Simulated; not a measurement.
Crystal: WO3.

```
W O
1.0
     7.29800    0.00000    0.00000
    -3.64900    6.32025    0.00000
     0.00000    0.00000    3.89900
W O
3 9
Direct
  0.00000 0.50000 0.00000
  0.50000 0.50000 0.00000
  0.50000 0.00000 0.00000
  0.42400 0.21200 0.00000
  0.21200 0.78800 0.00000
  0.78800 0.57600 0.00000
  0.57600 0.78800 0.00000
  0.78800 0.21200 0.00000
  0.21200 0.42400 0.00000
  0.00000 0.50000 0.50000
  0.50000 0.50000 0.50000
  0.50000 0.00000 0.50000
```

```yaml
Program: an electronic-structure code
Task: relaxation of cell and atoms
Functional: PBEsol
Potentials_or_basis: built-in PAW
Cutoff: "420 eV (not typed: the program's choice for these potentials)"
k_mesh: 4 × 4 × 7
Occupations: fermi-dirac, width 0.05 eV
Spin: no spin polarisation
```

At the start: volume 14.99 Å³/atom.

Task: Where does the relaxation end?

Result: It ends after 7 steps and the volume is 14.97 Å³/atom (-0.1 %); space group P6/mmm (No. 191, to 0.05 Å).

The path:
```csv
step,energy change (eV),largest force (eV/Å),volume (Å³)
1,0.0000,0.1328,179.84
2,-0.2712,0.0538,179.55
3,-0.2717,0.0039,179.66
4,-0.2718,0.0001,179.63
5,-0.2757,0.0001,179.63
6,-0.2756,0.0002,179.67
7,-0.2757,0.0002,179.67
```

Final structure:
```
CELL_PARAMETERS angstrom
7.38932 0.00000 0.00000
-3.69466 6.39934 0.00000
0.00000 0.00000 3.79961
ATOMIC_POSITIONS crystal
W 0.00000 0.50000 0.00000
W 0.50000 0.50000 0.00000
W 0.50000 0.00000 0.00000
O 0.42913 0.21457 0.00000
O 0.21457 0.78543 0.00000
O 0.78543 0.57087 0.00000
O 0.57087 0.78543 0.00000
O 0.78543 0.21457 0.00000
O 0.21457 0.42913 0.00000
O 0.00000 0.50000 0.50000
O 0.50000 0.50000 0.50000
O 0.50000 0.00000 0.50000
```

Caveat: the plane-wave basis is chosen anew once the cell has moved, so the energies of steps on either side of that aren't comparable; the pressure holds a Pulay correction of +0.6 GPa for the finite cutoff; the PAW data sets come from PBE, with cores solved anew for the run's functional, which leaves a small shift of forces and pressure.

A run of the PBEsol cell relaxation behind this (12 atoms in its input) took 7 s of wall time on 4 threads of AMD EPYC 9R45 (Zen 5), with a peak memory of 0.71 GiB. Launch command: `dft run input.yaml --threads 4 --pin off --max-ram 11264MiB --backend cpu --events-out ev --progress --plain --runs-dir out`. The host was shared, and the program was a development build.
